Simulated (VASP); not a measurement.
# Compounds in the wurtzite structure: response to an epitaxial strain

PBE, relaxations at fixed in-plane lattice, VASP 6.6.1. Cutoff, mesh and other numerical settings are chosen for each system.

| System | d ln c / d ln a, c relaxed at each in-plane lattice | Biaxial modulus (GPa) |
|---|---|---|
| BN | -0.12 | 1055 |
| MgO | -1.37 | 165 |
| MgS | -0.98 | 92 |
| CdSe | -0.83 | 77 |
| MgTe | -0.83 | 60 |
| AgI | -1.01 | 37 |

Limits: Not each of these compounds or elements is stable in this structure.

## Input for AgI

INCAR.step1:
```
PREC = Accurate
ENCUT = 450
EDIFF = 1E-8
ISMEAR = 0
SIGMA = 0.05
LREAL = False
LASPH = True
NELM = 100
ALGO = Normal
LWAVE = False
LCHARG = False
IBRION = 2
NSW = 60
ISIF = 3
EDIFFG = -0.002
POTIM = 0.5
KPAR = 4
```

INCAR.step2, as INCAR.step1 but for:
```
- EDIFFG = -0.002
+ EDIFFG = -5E-4
+ LATTICE_CONSTRAINTS = .FALSE. .FALSE. .TRUE.
```

KPOINTS:
```
Automatic mesh
0
Gamma
  8 8 4
  0 0 0
```

POSCAR.step1:
```
AgI
1.0
    4.5900000000      0.0000000000      0.0000000000
   -2.2950000000      3.9750566000      0.0000000000
    0.0000000000      0.0000000000      7.5200000000
I Ag
2 2
Direct
    0.3333333300      0.6666666700      0.5000000000
    0.6666666700      0.3333333300      0.0000000000
    0.3333333300      0.6666666700      0.1300000000
    0.6666666700      0.3333333300      0.6300000000
```

POSCAR.step2:
```
AgI
1.0
    4.6801261195      0.0000000000      0.0000000000
   -2.3400630598      4.0531081089      0.0000000000
    0.0000000000      0.0000000000      7.6585095897
I Ag
2 2
Direct
    0.3333333300      0.6666666700      0.5023135307
    0.6666666700      0.3333333300      0.0023135307
    0.3333333300      0.6666666700      0.1276864693
    0.6666666700      0.3333333300      0.6276864693
```

POSCAR.step4:
```
AgI
1.0
    4.6567254889      0.0000000000      0.0000000000
   -2.3283627445      4.0328425683      0.0000000000
    0.0000000000      0.0000000000      7.6585095897
I Ag
2 2
Direct
    0.3333333300      0.6666666700      0.5023135307
    0.6666666700      0.3333333300      0.0023135307
    0.3333333300      0.6666666700      0.1276864693
    0.6666666700      0.3333333300      0.6276864693
```

POSCAR.step6:
```
AgI
1.0
    4.6684258042      0.0000000000      0.0000000000
   -2.3342129021      4.0429753386      0.0000000000
    0.0000000000      0.0000000000      7.6585095897
I Ag
2 2
Direct
    0.3333333300      0.6666666700      0.5023135307
    0.6666666700      0.3333333300      0.0023135307
    0.3333333300      0.6666666700      0.1276864693
    0.6666666700      0.3333333300      0.6276864693
```

POSCAR.step8:
```
AgI
1.0
    4.6918264348      0.0000000000      0.0000000000
   -2.3459132174      4.0632408791      0.0000000000
    0.0000000000      0.0000000000      7.6585095897
I Ag
2 2
Direct
    0.3333333300      0.6666666700      0.5023135307
    0.6666666700      0.3333333300      0.0023135307
    0.3333333300      0.6666666700      0.1276864693
    0.6666666700      0.3333333300      0.6276864693
```

POSCAR.step10:
```
AgI
1.0
    4.7035267501      0.0000000000      0.0000000000
   -2.3517633751      4.0733736494      0.0000000000
    0.0000000000      0.0000000000      7.6585095897
I Ag
2 2
Direct
    0.3333333300      0.6666666700      0.5023135307
    0.6666666700      0.3333333300      0.0023135307
    0.3333333300      0.6666666700      0.1276864693
    0.6666666700      0.3333333300      0.6276864693
```

Commands (each step's output is kept before the next begins):
```
cat potpaw_PBE.64/I/POTCAR potpaw_PBE.64/Ag/POTCAR > POTCAR
cp INCAR.step1 INCAR
cp POSCAR.step1 POSCAR
mpirun -np 4 vasp_std > vasp.out
# POSCAR: the relaxed cell with a and b scaled by 1
cp INCAR.step2 INCAR
cp POSCAR.step2 POSCAR
mpirun -np 4 vasp_std > vasp.out
cp CONTCAR POSCAR
mpirun -np 4 vasp_std > vasp.out
# POSCAR: the relaxed cell with a and b scaled by 0.995
cp POSCAR.step4 POSCAR
mpirun -np 4 vasp_std > vasp.out
cp CONTCAR POSCAR
mpirun -np 4 vasp_std > vasp.out
# POSCAR: the relaxed cell with a and b scaled by 0.9975
cp POSCAR.step6 POSCAR
mpirun -np 4 vasp_std > vasp.out
cp CONTCAR POSCAR
mpirun -np 4 vasp_std > vasp.out
# POSCAR: the relaxed cell with a and b scaled by 1.0025
cp POSCAR.step8 POSCAR
mpirun -np 4 vasp_std > vasp.out
cp CONTCAR POSCAR
mpirun -np 4 vasp_std > vasp.out
# POSCAR: the relaxed cell with a and b scaled by 1.005
cp POSCAR.step10 POSCAR
mpirun -np 4 vasp_std > vasp.out
cp CONTCAR POSCAR
mpirun -np 4 vasp_std > vasp.out
```

Run times: 6 timed runs behind this took 1.9 to 11 min of wall time each (median 5.7 min), on 4 MPI ranks of various AMD EPYC and Intel Xeon processors. The hosts were shared with other jobs, which can slow a run.
